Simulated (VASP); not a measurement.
# Assorted systems: partial densities of the band edges

PBE, partial densities of the band edges, VASP 6.6.1.

| System | Space group | Evenness of the valence-top density ((∫n)²/(V∫n²)) | Evenness of the conduction-bottom density ((∫n)²/(V∫n²)) |
|---|---|---|---|
| C | Fd-3m | 0.447 | 0.622 |
| GaN | F-43m | 0.176 | 0.352 |
| ZnO | P6_3mc | 0.119 | 0.466 |
| Si | Fd-3m | 0.448 | 0.704 |
| InP | F-43m | 0.316 | 0.386 |
| MoS₂ | P6_3/mmc | 0.153 | 0.212 |
| CdS | P6_3mc | 0.203 | 0.539 |
| GaAs | F-43m | 0.385 | 0.377 |
| CdTe | F-43m | 0.319 | 0.488 |
| PbTe | Fm-3m | 0.301 | 0.464 |

Limits: for InP, CdS, CdTe, PbTe: spin-orbit coupling is left out, which changes bands, gaps and masses where heavy elements take part.

## Input for CdTe (F-43m)

INCAR.step1:
```
PREC = Accurate
ENCUT = 700
EDIFF = 1E-6
ISMEAR = 0
SIGMA = 0.02
LASPH = True
LREAL = False
ALGO = Normal
NELM = 120
LWAVE = True
LCHARG = False
NBANDS = 16
KPAR = 2
GGA = PE
ISYM = -1
```

INCAR.step2, as INCAR.step1 but for:
```
- LWAVE = True
- KPAR = 2
+ ISTART = 1
+ LWAVE = False
+ LPARD = True
+ IBAND = 7 8 9
+ KPUSE = 1
```

INCAR.step3, as INCAR.step2 but for:
```
- IBAND = 7 8 9
+ IBAND = 10
```

INCAR.step4, as INCAR.step3 but for:
```
- IBAND = 10
- KPUSE = 1
+ NBMOD = -2
+ EINT = 2.1577 2.6587
```

INCAR.step5, as INCAR.step4 but for:
```
- NBMOD = -2
- EINT = 2.1577 2.6587
+ IBAND = 9 10
+ LSEPB = True
```

KPOINTS:
```
Automatic mesh
0
Gamma
  6 6 6
  0 0 0
```

POSCAR:
```
CdTe
1.0
    0.0000000000      3.2050000000      3.2050000000
    3.2050000000      0.0000000000      3.2050000000
    3.2050000000      3.2050000000      0.0000000000
Te Cd
1 1
Direct
    0.7500000000      0.7500000000      0.7500000000
    0.0000000000      0.0000000000      0.0000000000
```

Commands (each step's output is kept before the next begins):
```
cat potpaw_PBE.64/Te/POTCAR potpaw_PBE.64/Cd/POTCAR > POTCAR
cp INCAR.step1 INCAR
mpirun -np 2 vasp_std > vasp.out
cp INCAR.step2 INCAR
mpirun -np 1 vasp_std > vasp.out
mv PARCHG PARCHG.valence_top
cp INCAR.step3 INCAR
mpirun -np 1 vasp_std > vasp.out
mv PARCHG PARCHG.conduction_bottom
cp INCAR.step4 INCAR
mpirun -np 1 vasp_std > vasp.out
mv PARCHG PARCHG.top_0.5_eV_of_the_valence_band
cp INCAR.step5 INCAR
mpirun -np 1 vasp_std > vasp.out
```

Timing: 10 timed runs behind this (inputs of 2 to 6 atoms) took 47 s to 6.3 min of wall time each (median 2.3 min), on 2 to 4 MPI ranks of various AMD EPYC and Intel Xeon processors. The hosts were shared with other jobs, which can slow a run.
